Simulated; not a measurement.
Input and command of a calculation (plane waves; scalar-relativistic PAW potentials unless the input names others):

```yaml
crystal:
  lattice:
    - [3.652883977, 0.0, 0.0]
    - [0.0, 5.1709620619, 0.0]
    - [0.0, 0.0, 37.797912402]
  atoms:
    - { symbol: S, position: [0.25, 0.6261496107, 0.4233802425] }
    - { symbol: S, position: [0.25, 0.2205943135, 0.4233810241] }
    - { symbol: Hf, position: [0.75, 0.4233745562, 0.464050588] }
    - { symbol: S, position: [0.75, 0.9233741789, 0.4872952423] }
    - { symbol: S, position: [0.25, 0.4233748845, 0.5127047577] }
    - { symbol: Hf, position: [0.25, 0.9233745072, 0.535949412] }
    - { symbol: S, position: [0.75, 0.1261547499, 0.5766189759] }
    - { symbol: S, position: [0.75, 0.7205994527, 0.5766197575] }
  periodic: [true, true, false]
basis:
  ecutwfc: 420
kpoints:
  mp_grid: { grid: [8, 6, 1] }
hamiltonian:
  xc: pbe
  dispersion: d3bj
scf:
  occupations: { method: tetrahedron_uncorrected }
output:
  forces: true
  eigenvalues: true
  stress: true
```

```bash
dft run input.yaml --threads 2 --pin off --max-ram 6144MiB --backend cpu --events-out ev --progress --plain --runs-dir out
```

Abridged log:
```
Warning: the atoms were moved onto the symmetric positions of the space group found under crystal.symmetry.tolerance 1.0e-5 (fractional; ...
band count auto-derived: 54 (N_el = 88.0; filled up to band 44; 53 by the electrons, moments and atoms)
Pseudopotentials: kind: paw
Pseudopotential: S, paw, valence charge 6, recommended cutoff 420 eV (normal)
Pseudopotential: Hf, paw, valence charge 26, recommended cutoff 420 eV (normal)
Functional definition: PBE
Crystal: 8 atoms, lattice volume = 713.962 Å³
Basis set: ecut = 420 eV, 13959 PW (Γ), exchange–correlation on 50×72×512 points (8 copies of the dense FFT grid, shifted against one another)
Bands: 54, of which v1, the nominal top of the filled ones, is band 44 counted from 1 (43 counted from 0)
Symmetry: 8 space group operations
Space group: Pmmn (ITA 59), of the structure as read, at distance tolerance 8.9e-5 Å
k-points: 20 of 48
Initial density: superposition of atomic densities (neutral atoms: chi_scale 0, normalization atom), corrected by the library's trained network
Initial wavefunctions: pseudopotential atomic-orbital guess
Functional: x = pbe(κ = 0.804, μ = 0.21951497), c = pbe(β = 0.06672455)
SCF iter   1: F=—  HF=-36866.782778 eV  |F-HF|=—  |Δ(HF+E_count)|=         —  Δρ=1.71e-3  dr2=3.96e-2  ethr=1.77e-3  ⟨swp⟩=10.6  Hψ=6204  notcnv=0  defer=5
SCF iter   2: F=—  HF=-36866.781164 eV  |F-HF|=—  |Δ(HF+E_count)|=   1.61e-3  Δρ=9.89e-4  dr2=1.15e-2  ethr=4.50e-5  ⟨swp⟩=4.7  Hψ=2911  notcnv=0  defer=80
SCF iter   3: F=—  HF=-36866.781666 eV  |F-HF|=—  |Δ(HF+E_count)|=   5.03e-4  Δρ=5.30e-4  dr2=2.88e-3  ethr=1.31e-5  ⟨swp⟩=4.0  Hψ=1746  notcnv=0  defer=80
SCF iter   4: F=—  HF=-36866.782594 eV  |F-HF|=—  |Δ(HF+E_count)|=   9.28e-4  Δρ=2.57e-4  dr2=5.69e-4  ethr=3.28e-6  ⟨swp⟩=3.3  Hψ=2138  notcnv=0  defer=80
SCF iter   5: F=—  HF=-36866.782833 eV  |F-HF|=—  |Δ(HF+E_count)|=   2.39e-4  Δρ=7.75e-5  dr2=4.21e-5  ethr=6.47e-7  ⟨swp⟩=4.0  Hψ=2294  notcnv=0  defer=80
SCF iter   6: F=—  HF=-36866.782807 eV  |F-HF|=—  |Δ(HF+E_count)|=   2.56e-5  Δρ=2.03e-5  dr2=2.84e-6  ethr=4.78e-8  ⟨swp⟩=3.8  Hψ=2507  notcnv=0  defer=80
SCF iter   7: F=—  HF=-36866.782808 eV  |F-HF|=—  |Δ(HF+E_count)|=   4.18e-7  Δρ=5.67e-6  dr2=1.79e-7  ethr=3.23e-9  ⟨swp⟩=3.5  Hψ=2561  notcnv=0  defer=80
SCF iter   8: F=-36866.782808 eV  HF=-36866.782808 eV  |F-HF|=1.91e-8  |Δ(HF+E_count)|=   2.61e-7  Δρ=1.64e-6  dr2=1.21e-8  ethr=1.14e-10  ⟨swp⟩=12.8  Hψ=6045  notcnv=0
SCF 1 converged in 8 iterations: F = -36866.782808 eV  dr2 = 1.21e-8
SCF converged after 8 iterations
Free energy (F): -36866.782808 eV
Harris-Foulkes:  -36866.782808 eV  (|F-HF|=1.91e-8)
Internal energy: -36866.782808 eV  (E = F + TS)
E sigma→0 (E₀):  -36866.782808 eV
Fermi energy:    -6.033569 eV
  E_disp       = -2.197000  (pairwise vdW)
--- Forces (eV/Å), atoms counted from 1 ---
  atom   1  S      0.00000000    -0.00026802    -0.00011171
  atom   2  S      0.00000000     0.00026802    -0.00011171
  atom   3  Hf     0.00000000     0.00000000     0.00004069
  atom   4  S      0.00000000     0.00000000     0.00012585
  atom   5  S      0.00000000     0.00000000    -0.00012585
  atom   6  Hf     0.00000000     0.00000000    -0.00004069
  atom   7  S      0.00000000    -0.00026802     0.00011171
  atom   8  S      0.00000000     0.00026802     0.00011171
--- 2D stress c σ (N/m, compression-positive) ---
       -2.860044       0.000000       0.000000
        0.000000      -2.084809       0.000000
        0.000000       0.000000       0.000000
  P = ½ c Tr σ = -2.4724 N/m
  ° read free of the cell's end (the report's vacuum.weakly_bound_levels)
```

Apart from outputs, empty bands and the relaxation, which only the reference makes, the input differs from a reference run on usual settings in scf.occupations.width: 0.02 → not typed; scf.occupations.method: "gaussian" → "tetrahedron_uncorrected". The reference, at the same geometry, ended its own course with largest force 0.000 eV/Å, gap on the mesh 1.23 eV. This run converged in 8 SCF iterations with an energy at zero smearing within 0.01 meV/atom of the reference's, largest force 0.000 eV/Å, gap on the mesh 1.23 eV.

Run times: of two timed runs behind this (inputs of 8 atoms), the shorter needed 14 s of wall time and the longer 93 s, on 2 threads (processor not recorded). For example: PBE+D3(BJ) relaxation, 93 s. The program was a development build.
